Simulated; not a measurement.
Wires are cut from relaxed bulk YSe (Fm-3m, 24.01 Å³/atom, gap on the mesh 0.00 eV); atoms and period are relaxed, and energies count from that bulk.

The calculation used an electronic-structure code, DFT PBE, scalar-relativistic, plane waves, PAW.

Cutoff 420 eV, Gaussian smearing of 0.05 eV, energies at zero smearing, symmetry of each start kept, no spin polarisation.

```csv
start,atoms,k mesh,excess energy (eV per host atom),line energy (eV/Å),period (Å),gap on the mesh (eV),highest filled level or Fermi level under vacuum (eV)
"[001] wire, 8 host atoms a period",8,1×1×6,0.477,0.704,5.426,0,3.03
"[001] wire, 12 host atoms a period",12,1×1×6,0.598,1.311,5.476,0,3.13
```

Each run keeps its start's symmetry and one magnetic start, so lower states can exist.

Cost: 2 runs of about 9.5 core-minutes in all, on Intel Xeon Platinum 8488C (Sapphire Rapids) (shared hosts).